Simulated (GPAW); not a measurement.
# CuPd (Skaergaardite) (Pm-3m) in GPAW: further runs

One crystal, CuPd (Skaergaardite), is run at these levels: PBEsol; tasks: relaxation of cell and atoms.

Program: GPAW 26.7.0. These are calculated values, not measurements. Logs are shortened: lines on timing, memory, paths and dates and some standing lists are left out, and cuts for length are marked. The log counts tension as positive stress, the text compression.

### Step 1. The structure

Symmetry: Pm-3m, No. 221, cubic system. Conventional cell: a = 2.988 Å, b = 2.988 Å, c = 2.988 Å, α = 90.00°, β = 90.00°, γ = 90.00°. Pd (site symmetry m-3m) has 8 Cu at 2.59 Å as nearest neighbours. Around Cu (site symmetry m-3m) lie 8 Pd at 2.59 Å.

### Step 2. Relaxation of cell and atoms, PBEsol, target pressure 10 GPa, at which the enthalpy is minimised

Contents of run.py:

```python
from ase import Atoms
from ase.filters import FrechetCellFilter
from ase.io import write
from ase.optimize import BFGS
from ase.units import GPa
from gpaw import GPAW, PW, setup_paths

setup_paths.insert(0, '.')

atoms = Atoms(['Pd', 'Cu'],
              cell=[[2.988, 0.0, 0.0],
                    [0.0, 2.988, 0.0],
                    [0.0, 0.0, 2.988]],
              scaled_positions=[[0.5, 0.5, 0.5],
                                [0.0, 0.0, 0.0]],
              pbc=True)

calc = GPAW(mode=PW(600),
            xc='PBEsol',
            kpts={'size': (9, 9, 9), 'gamma': True},
            occupations={'name': 'fermi-dirac', 'width': 0.05},
            nbands=26,
            convergence={'density': 1e-05, 'forces': 0.0001},
            maxiter=150,
            txt='gpaw.txt')
atoms.calc = calc
opt = BFGS(FrechetCellFilter(atoms, scalar_pressure=10 * GPa), trajectory='relax.traj', logfile='-')
done = opt.run(fmax=0.02, steps=60)
calc.write('gs.gpw')
write('result.traj', atoms)
print('Converged:', done)
print('Cell:', atoms.cell.cellpar().round(4))
print('Volume:', round(atoms.get_volume(), 4))
print(atoms.get_scaled_positions().round(5))
```

Potentials or basis: PAW data sets generated in the run's folder for this functional, pw.

Launch:

```console
$ gpaw-setup -f PBEsol Cu Pd
$ OMP_NUM_THREADS=1 python run.py
```

gpaw.txt:

```text
__  _  _
 | _ |_)|_||  |
 |__||  | ||/\| - 26.7.0

Input parameters:
  mode=PW(ecut=600.0),
  convergence={'density': 1e-05, 'forces': 0.0001},
  kpts=MonkhorstPack(size=(9, 9, 9), gamma=True),
  maxiter=150,
  nbands=26,
  occupations=Occupations(name='fermi-dirac', width=0.05),
  xc=XC(name='PBEsol')

Diagonalizing LCAO Hamiltonian
Converting LCAO to pw mode
   .------.
  /|      |
 * |      |
 | |  Pd  |
 | .------.
 |/      /
 Cu-----*

Atoms  # Å, Bohr magnetons
|   | symbol |        x |        y |        z |    initial magnetic moments |
|---|--------|----------|----------|----------|-----------------------------|
| 0 |     Pd | 1.494000 | 1.494000 | 1.494000 | ( 0.0000,  0.0000,  0.0000) |
| 1 |     Cu | 0.000000 | 0.000000 | 0.000000 | ( 0.0000,  0.0000,  0.0000) |

Unit cell  # Å
| periodic |        x |        y |        z |  lengths |    angles |
|----------|----------|----------|----------|----------|-----------|
|      yes | 2.988000 | 0.000000 | 0.000000 | 2.988000 | 90.000000 |
|      yes | 0.000000 | 2.988000 | 0.000000 | 2.988000 | 90.000000 |
|      yes | 0.000000 | 0.000000 | 2.988000 | 2.988000 | 90.000000 |

Number of symmetries: 48
Symmetry operations  # r_c * U_cc + t_c -> r_c
|    | kind |            matrix            |
|----|------|------------------------------|
|  0 |  E   |  1, 0, 0,  0, 1, 0,  0, 0, 1 |
|  1 |  σ   |  1, 0, 0,  0, 1, 0,  0, 0,-1 |
|  2 |  σ   |  1, 0, 0,  0, 0, 1,  0, 1, 0 |
|  3 |  C4  |  1, 0, 0,  0, 0, 1,  0,-1, 0 |
|  4 |  C4  |  1, 0, 0,  0, 0,-1,  0, 1, 0 |
|  5 |  σ   |  1, 0, 0,  0, 0,-1,  0,-1, 0 |
|  6 |  σ   |  1, 0, 0,  0,-1, 0,  0, 0, 1 |
|  7 |  C2  |  1, 0, 0,  0,-1, 0,  0, 0,-1 |
|  8 |  σ   |  0, 1, 0,  1, 0, 0,  0, 0, 1 |
|  9 |  C2  |  0, 1, 0,  1, 0, 0,  0, 0,-1 |
| 10 |  C3  |  0, 1, 0,  0, 0, 1,  1, 0, 0 |
| 11 |  S6  |  0, 1, 0,  0, 0, 1, -1, 0, 0 |
| 12 |  S6  |  0, 1, 0,  0, 0,-1,  1, 0, 0 |
| 13 |  C3  |  0, 1, 0,  0, 0,-1, -1, 0, 0 |
[... 236 lines left out ...]
Forces  # eV/Ang
|        x |        y |        z |
|----------|----------|----------|
|  0.00000 |  0.00000 |  0.00000 |  # Pd   0
| -0.00000 | -0.00000 | -0.00000 |  # Cu   1

Interpolating wave functions to new cell
   .------.
  /|      |
 * |      |
 | | Pd   |
 | .------.
 |/      /
 Cu-----*

Atoms  # Å, Bohr magnetons
|   | symbol |         x |         y |         z |    initial magnetic moments |
|---|--------|-----------|-----------|-----------|-----------------------------|
| 0 |     Pd |  1.482116 |  1.482116 |  1.482116 | ( 0.0000,  0.0000,  0.0000) |
| 1 |     Cu | -0.000000 | -0.000000 | -0.000000 | ( 0.0000,  0.0000,  0.0000) |

Unit cell  # Å
| periodic |        x |        y |        z |  lengths |    angles |
|----------|----------|----------|----------|----------|-----------|
|      yes | 2.964232 | 0.000000 | 0.000000 | 2.964232 | 90.000000 |
|      yes | 0.000000 | 2.964232 | 0.000000 | 2.964232 | 90.000000 |
|      yes | 0.000000 | 0.000000 | 2.964232 | 2.964232 | 90.000000 |

Number of symmetries: 48
Symmetry operations  # r_c * U_cc + t_c -> r_c
|    | kind |            matrix            |
|----|------|------------------------------|
|  0 |  E   |  1, 0, 0,  0, 1, 0,  0, 0, 1 |
|  1 |  σ   |  1, 0, 0,  0, 1, 0,  0, 0,-1 |
|  2 |  σ   |  1, 0, 0,  0, 0, 1,  0, 1, 0 |
|  3 |  C4  |  1, 0, 0,  0, 0, 1,  0,-1, 0 |
|  4 |  C4  |  1, 0, 0,  0, 0,-1,  0, 1, 0 |
|  5 |  σ   |  1, 0, 0,  0, 0,-1,  0,-1, 0 |
|  6 |  σ   |  1, 0, 0,  0,-1, 0,  0, 0, 1 |
|  7 |  C2  |  1, 0, 0,  0,-1, 0,  0, 0,-1 |
|  8 |  σ   |  0, 1, 0,  1, 0, 0,  0, 0, 1 |
|  9 |  C2  |  0, 1, 0,  1, 0, 0,  0, 0,-1 |
| 10 |  C3  |  0, 1, 0,  0, 0, 1,  1, 0, 0 |
| 11 |  S6  |  0, 1, 0,  0, 0, 1, -1, 0, 0 |
| 12 |  S6  |  0, 1, 0,  0, 0,-1,  1, 0, 0 |
| 13 |  C3  |  0, 1, 0,  0, 0,-1, -1, 0, 0 |
[... 236 lines left out ...]
Forces  # eV/Ang
|        x |        y |        z |
|----------|----------|----------|
| -0.00000 | -0.00000 | -0.00000 |  # Pd   0
| -0.00000 | -0.00000 | -0.00000 |  # Cu   1

Interpolating wave functions to new cell

           Pd

       Cu

Atoms  # Å, Bohr magnetons
|   | symbol |         x |        y |         z |    initial magnetic moments |
|---|--------|-----------|----------|-----------|-----------------------------|
| 0 |     Pd |  1.458081 | 1.458081 |  1.458081 | ( 0.0000,  0.0000,  0.0000) |
| 1 |     Cu | -0.000000 | 0.000000 | -0.000000 | ( 0.0000,  0.0000,  0.0000) |

Unit cell  # Å
| periodic |         x |         y |         z |  lengths |    angles |
|----------|-----------|-----------|-----------|----------|-----------|
|      yes |  2.916161 | -0.000000 |  0.000000 | 2.916161 | 90.000000 |
|      yes | -0.000000 |  2.916161 | -0.000000 | 2.916161 | 90.000000 |
|      yes | -0.000000 | -0.000000 |  2.916161 | 2.916161 | 90.000000 |

Number of symmetries: 48
Symmetry operations  # r_c * U_cc + t_c -> r_c
|    | kind |            matrix            |
|----|------|------------------------------|
|  0 |  E   |  1, 0, 0,  0, 1, 0,  0, 0, 1 |
|  1 |  σ   |  1, 0, 0,  0, 1, 0,  0, 0,-1 |
|  2 |  σ   |  1, 0, 0,  0, 0, 1,  0, 1, 0 |
|  3 |  C4  |  1, 0, 0,  0, 0, 1,  0,-1, 0 |
|  4 |  C4  |  1, 0, 0,  0, 0,-1,  0, 1, 0 |
|  5 |  σ   |  1, 0, 0,  0, 0,-1,  0,-1, 0 |
|  6 |  σ   |  1, 0, 0,  0,-1, 0,  0, 0, 1 |
|  7 |  C2  |  1, 0, 0,  0,-1, 0,  0, 0,-1 |
|  8 |  σ   |  0, 1, 0,  1, 0, 0,  0, 0, 1 |
|  9 |  C2  |  0, 1, 0,  1, 0, 0,  0, 0,-1 |
| 10 |  C3  |  0, 1, 0,  0, 0, 1,  1, 0, 0 |
| 11 |  S6  |  0, 1, 0,  0, 0, 1, -1, 0, 0 |
| 12 |  S6  |  0, 1, 0,  0, 0,-1,  1, 0, 0 |
| 13 |  C3  |  0, 1, 0,  0, 0,-1, -1, 0, 0 |
[... 169 lines left out ...]
SCF iterations
|iter     | |      energy | eigst |  dens |force |
|---------|-|-------------|-------|-------|------|
|iter:   1| |   -9.151760 | -0.84 |       |      |
|iter:   2| |   -9.099589 | -3.49 | -1.47 |      |
|iter:   3| |   -8.987633 | -2.52 | -1.54 |      |
|iter:   4| |   -8.990891 | -3.87 | -2.39 |      |
|iter:   5| |   -8.989200c| -4.46 | -2.42 |      |
|iter:   6| |   -8.990778c| -4.20 | -2.66 |      |
|iter:   7| |   -8.990905c| -5.47 | -3.43 |      |
|iter:   8| |   -8.990902c| -6.81 | -3.72 |      |
|iter:   9| |   -8.990902c| -8.50c| -4.54 |      |
|iter:  10| |   -8.990902c| -7.50c| -4.89 |      |
|iter:  11| |   -8.990902c| -8.94c| -6.26c|      |
|iter:  12| |   -8.990902c|-10.03c| -6.70c|-25.85c|

Converged in 12 steps
Energy contributions relative to reference atoms: (reference = -182145.080676)

Energy contributions:
  Kinetic:          -8.853747
  Coulomb:           3.066109
  Zero:             -0.095114
  External:          0.000000
  Xc:               -3.101408
  Entropy:          -0.013483
  Spinorbit:         0.000000
  ----------------------------
  Free energy:      -8.997644
  Extrapolated:     -8.990902
[... 31 lines left out ...]
Stress tensor  # eV/Ang^3
|         x |         y |         z |
|-----------|-----------|-----------|
| -0.069567 |  0.000000 |  0.000000 |
|  0.000000 | -0.069567 |  0.000000 |
|  0.000000 |  0.000000 | -0.069567 |

Forces  # eV/Ang
|       x |        y |       z |
|---------|----------|---------|
| 0.00000 |  0.00000 | 0.00000 |  # Pd   0
| 0.00000 | -0.00000 | 0.00000 |  # Cu   1

Interpolating wave functions to new cell

           Pd

       Cu

Atoms  # Å, Bohr magnetons
|   | symbol |         x |        y |         z |    initial magnetic moments |
|---|--------|-----------|----------|-----------|-----------------------------|
| 0 |     Pd |  1.460600 | 1.460600 |  1.460600 | ( 0.0000,  0.0000,  0.0000) |
| 1 |     Cu | -0.000000 | 0.000000 | -0.000000 | ( 0.0000,  0.0000,  0.0000) |

Unit cell  # Å
| periodic |         x |         y |         z |  lengths |    angles |
|----------|-----------|-----------|-----------|----------|-----------|
|      yes |  2.921200 |  0.000000 | -0.000000 | 2.921200 | 90.000000 |
|      yes | -0.000000 |  2.921200 | -0.000000 | 2.921200 | 90.000000 |
|      yes | -0.000000 | -0.000000 |  2.921200 | 2.921200 | 90.000000 |

Number of symmetries: 48
Symmetry operations  # r_c * U_cc + t_c -> r_c
|    | kind |            matrix            |
|----|------|------------------------------|
|  0 |  E   |  1, 0, 0,  0, 1, 0,  0, 0, 1 |
|  1 |  σ   |  1, 0, 0,  0, 1, 0,  0, 0,-1 |
|  2 |  σ   |  1, 0, 0,  0, 0, 1,  0, 1, 0 |
|  3 |  C4  |  1, 0, 0,  0, 0, 1,  0,-1, 0 |
|  4 |  C4  |  1, 0, 0,  0, 0,-1,  0, 1, 0 |
|  5 |  σ   |  1, 0, 0,  0, 0,-1,  0,-1, 0 |
|  6 |  σ   |  1, 0, 0,  0,-1, 0,  0, 0, 1 |
|  7 |  C2  |  1, 0, 0,  0,-1, 0,  0, 0,-1 |
|  8 |  σ   |  0, 1, 0,  1, 0, 0,  0, 0, 1 |
|  9 |  C2  |  0, 1, 0,  1, 0, 0,  0, 0,-1 |
| 10 |  C3  |  0, 1, 0,  0, 0, 1,  1, 0, 0 |
| 11 |  S6  |  0, 1, 0,  0, 0, 1, -1, 0, 0 |
| 12 |  S6  |  0, 1, 0,  0, 0,-1,  1, 0, 0 |
| 13 |  C3  |  0, 1, 0,  0, 0,-1, -1, 0, 0 |
[... 228 lines left out ...]
Stress tensor  # eV/Ang^3
|         x |         y |         z |
|-----------|-----------|-----------|
| -0.061934 |  0.000000 |  0.000000 |
|  0.000000 | -0.061934 | -0.000000 |
|  0.000000 | -0.000000 | -0.061934 |

Forces  # eV/Ang
|       x |        y |        z |
|---------|----------|----------|
| 0.00000 | -0.00000 |  0.00000 |  # Pd   0
| 0.00000 |  0.00000 | -0.00000 |  # Cu   1

# Writing to gs.gpw (mode='')
```

Wall time 65 s (1 thread of Arm Neoverse V2, shared host); peak memory 0.19 GiB.

Results:

```
Free energy                                            : -9.0062 eV
Relaxed volume                                         : 12.46 Å³/atom
Relaxed cell                                           : a = 2.921 Å, b = 2.921 Å, c = 2.921 Å, α = 90.00°, β = 90.00°, γ = 90.00°
Space group after relaxing (to 0.05 Å)                 : Pm-3m (No. 221)
Energy change on relaxing (the enthalpy is what falls) : +15.6 meV/atom
Ionic steps                                            : 4
Pressure after relaxing                                : 9.9 GPa
Band gap on the k mesh                                 : none (metal or under the smearing width)
```

The path:
```csv
step,energy change (eV),largest force (eV/Å),pressure (GPa),volume (Å³)
1,0.0000,0.0000,-3.43,26.68
2,-0.0052,0.0000,0.76,26.05
3,0.0398,0.0000,11.15,24.80
4,0.0312,0.0000,9.92,24.93
```

Final structure:
```
Pd Cu
1.0
     2.92120    0.00000    0.00000
     0.00000    2.92120    0.00000
     0.00000    0.00000    2.92120
Pd Cu
1 1
Direct
  0.50000 0.50000 0.50000
  0.00000 0.00000 0.00000
```

Caveat: with these Cu and Au data sets, volumes or pressures lay over 1.5 % or 2 GPa off other programs in two to four cells of ten; the real-space grid changes only in steps as the cell moves.

### Step 3. Relaxation of cell and atoms, PBEsol, target pressure 20 GPa, at which the enthalpy is minimised

Edit run.py of step 2 so:

```diff
@@ -26,3 +26,3 @@
 atoms.calc = calc
-opt = BFGS(FrechetCellFilter(atoms, scalar_pressure=10 * GPa), trajectory='relax.traj', logfile='-')
+opt = BFGS(FrechetCellFilter(atoms, scalar_pressure=20 * GPa), trajectory='relax.traj', logfile='-')
 done = opt.run(fmax=0.02, steps=60)
```

Potentials or basis: PAW data sets generated in the run's folder for this functional, pw.

Launch:

```console
$ gpaw-setup -f PBEsol Cu Pd
$ OMP_NUM_THREADS=1 python run.py
```

Run time: 68 s. Hardware: 1 thread of Arm Neoverse V2, shared host; peak memory 0.19 GiB.

The run converged. Its results:

* Free energy: -8.9195 eV
* Relaxed volume: 11.99 Å³/atom
* Relaxed cell: a = 2.884 Å, b = 2.884 Å, c = 2.884 Å, α = 90.00°, β = 90.00°, γ = 90.00°
* Space group after relaxing (to 0.05 Å): Pm-3m (No. 221)
* Energy change on relaxing (the enthalpy is what falls): +59.0 meV/atom
* Ionic steps: 4
* Pressure after relaxing: 19.7 GPa
* Band gap on the k mesh: none (metal or under the smearing width)

Step by step:
| step | energy change (eV) | largest force (eV/Å) | pressure (GPa) | volume (Å³) |
| --- | --- | --- | --- | --- |
| 1 | 0.0000 | 0.0000 | -3.43 | 26.68 |
| 2 | 0.0021 | 0.0000 | 4.24 | 25.59 |
| 3 | 0.1548 | 0.0000 | 23.04 | 23.71 |
| 4 | 0.1179 | 0.0000 | 19.74 | 23.99 |

Final structure:
```xyz
2
Lattice="2.8840 0.0000 0.0000 0.0000 2.8840 0.0000 0.0000 0.0000 2.8840" Properties=species:S:1:pos:R:3 pbc="T T T"
Pd    1.4420    1.4420    1.4420
Cu    0.0000    0.0000    0.0000
```

Levels at points of the mesh, in eV from the Fermi level:
```csv
k point,band 10,band 11,band 12,band 13,band 14,band 15,band 16,band 17,band 18,band 19
"(0.00, 0.00, 0.00)",-1.28,-1.28,-0.10,-0.10,-0.10,9.45,9.45,9.45,17.01,17.01
```

Caveat: with these Cu and Au data sets, volumes or pressures lay over 1.5 % or 2 GPa off other programs in two to four cells of ten; the real-space grid changes only in steps as the cell moves.
